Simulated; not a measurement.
# TaRu: a vibration from a frozen displacement

All numbers below come from DFT r2SCAN, scalar-relativistic, plane waves, PAW. Cutoff 500 eV, Γ-centred 16×16×16 k-points, Gaussian smearing of 0.15 eV. Spin–orbit coupling is left out, which matters for the heavy elements here. No spin polarisation. Energies are free energies at this smearing, counted from the undisturbed cell; pressure is positive in compression.

The undisturbed cell (as given, not relaxed at this level; it stands at -7.6 GPa, and it needn't be the usual structure):

```yaml
crystal:
  lattice:
    - [3.18700, 0.00000, 0.00000]
    - [0.00000, 3.18700, 0.00000]
    - [0.00000, 0.00000, 3.18700]
  atoms:
    - { symbol: Ta, position: [0.50000, 0.50000, 0.50000] }
    - { symbol: Ru, position: [0.00000, 0.00000, 0.00000] }
```

Every Ta atom is moved by x along the Cartesian unit vector (0.707, 0.707, 0.000); the cell and all other atoms stay fixed. The cell's volume is 32.37 Å³; the moved atoms weigh 180.948 u together and the others 101.070 u. Some rows repeat others by symmetry and weren't run.

| x (Å) | ΔE (meV/cell) | total force on the moved atoms along the move (eV/Å) | pressure (GPa) |
| --- | --- | --- | --- |
| -0.1000 | 19.59 | 0.4023 | -6.9147 |
| -0.0875 | 14.91 | 0.3475 | -7.0770 |
| -0.0750 | 10.90 | 0.2946 | -7.2176 |
| -0.0625 | 7.54 | 0.2434 | -7.3360 |
| -0.0500 | 4.81 | 0.1935 | -7.4327 |
| -0.0250 | 1.20 | 0.0959 | -7.5615 |
| 0.0000 | 0.00 | 0.0000 | -7.6041 |
| 0.0250 | 1.20 | -0.0959 | -7.5615 |
| 0.0500 | 4.81 | -0.1935 | -7.4327 |
| 0.0625 | 7.54 | -0.2434 | -7.3360 |
| 0.0750 | 10.90 | -0.2946 | -7.2176 |
| 0.0875 | 14.91 | -0.3475 | -7.0770 |
| 0.1000 | 19.59 | -0.4023 | -6.9147 |

Q: What frequency belongs to this motion?

A: The force constant is k = −dF/dx = 3.835 eV/Å², from the parabola through x = -0.0250, 0 and 0.0250. In every cell the moved atoms swing against the rest, so the mass is μ = m₁m₂/(m₁ + m₂) = 64.848 u, and ν̃ = 521.5 cm⁻¹ × √(|k|/μ) = 127 cm⁻¹, at this cell's pressure of -7.6 GPa. To first order in x, and within 1 %, the force on every atom lies along the move and, within each of the two groups, in proportion to the atom's mass, so this is itself a mode at the zone centre of this cell.

Q: How far does the harmonic law reach?

A: At x = -0.100 Å, kx²/2 = 19.18 meV against the computed 19.59 meV (+2.2 %): the well is still close to harmonic there.

Q: The pressure changes with x². What does that say about the frequency under compression?

A: With E = k(V)x²/2, k ∝ V^(−2γ) and x scaling with the cell as V^(1/3), P − P0 = −∂E/∂V = (2γ − 2/3) ΔE/V. At x = 0.0500 Å, V(P − P0) = 32.37 × 0.17132 / 160.2 eV = 34.61 meV and ΔE = 4.81 meV, so γ = 1/3 + V(P − P0)/(2ΔE) = 3.93. This is the Grüneisen parameter of the motion under uniform scaling of the cell: shrinking the cell evenly by 1 % in volume raises the frequency by about 3.93 %.

In a metal these slopes depend on the k mesh and the smearing.

The CsCl-type cell resists the opposed motion of its Ta and Ru sublattices: the well has a single minimum along this line and stiffens slightly at larger amplitude. Inversion symmetry forces the well to be even, and cubic symmetry makes the harmonic frequency of 127 cm⁻¹ the same for every direction of displacement, though not the anharmonic part. The restoring force probably comes mainly from the Ta–Ru contacts, where d–d bonding competes with short-range repulsion. Displacement shortens some contacts and lengthens others, and the steeper repulsion on the short side accounts naturally for both the hardening and the positive Grüneisen parameter. At 3.93 this parameter is large for a transition-metal compound, which suggests that the stretched cell contributes; relaxing it to zero pressure should raise the frequency. A stable optical mode doesn't conflict with the known transformation of cubic TaRu to a tetragonal phase on cooling, since that distortion is mainly a homogeneous strain, which a sublattice displacement in a fixed cell doesn't probe.

Cost: 7 of the runs behind this (r2SCAN single point; inputs of 2 atoms) needed 6.6 to 95 s of wall time each (median 73 s), on one thread of Arm Neoverse V2 or Intel Xeon Platinum 8488C (Sapphire Rapids). Launch command: `dft run input.yaml --threads 1 --pin off --max-ram 2560MiB --backend cpu --events-out ev --progress --plain --runs-dir out`. The hosts were shared with other jobs. The program was a development build.
